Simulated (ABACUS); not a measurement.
**Ag2S under changes of volume**

One of the cells (20.325 Å³/atom); the others are scaled copies at fixed shape and fractional positions:

```xyz
3
Lattice="0.0000 3.1240 3.1240 3.1240 0.0000 3.1240 3.1240 3.1240 0.0000" Properties=species:S:1:pos:R:3 pbc="T T T"
Ag    1.5620    1.5620    1.5620
Ag    4.6860    4.6860    4.6860
S     0.0000    0.0000    0.0000
```

The cell is a database's computed one.

```yaml
Program: ABACUS 3.10.1
Functional: LDA
Potentials_or_basis: GBRV ultrasoft 1.5 LDA
Cutoff: 544 eV
Density_cutoff: 4354 eV
Basis: plane waves
k_mesh: 6 × 6 × 6
Occupations: fermi-dirac, width 0.05 eV
Spin: no spin polarisation
```

| volume (Å³/atom) | energy over the lowest point (meV/atom) | pressure (GPa) |
| --- | --- | --- |
| 19.106 | 0.00 | -5.3 |
| 19.512 | 12.39 | -6.7 |
| 19.919 | 28.21 | -7.9 |
| 20.325 | 46.97 | -9.0 |
| 20.732 | 68.33 | -9.9 |
| 21.138 | 91.87 | -10.7 |
| 21.545 | ? | ? |

Task: What does the run at 21.545 Å³/atom give?

Result: Energy over the lowest point 117.47 meV/atom; pressure -11.3 GPa.

Worked out: A Birch-Murnaghan fit of order 3 (a polynomial in V^(-2/3)) to the other rows has no minimum within the range. It gives 117.39 meV/atom at 21.545 Å³/atom, against the run's 117.47, and -dE/dV = -10.4 GPa, against -11.3.

Energies are extrapolated to zero smearing.

Caveats: there are fewer bands than atomic start orbitals, so a level may be missed at k points of high symmetry.

Time and hardware: 7 timed runs behind this (LDA equation of state; inputs of 3 atoms) needed 22 to 25 s of wall time each (median 24 s), on 4 MPI ranks of Intel Xeon Platinum 8488C (Sapphire Rapids). Launch command: `OMP_NUM_THREADS=1 mpirun -np 4 abacus > log`. The hosts were shared, so the times are rough.
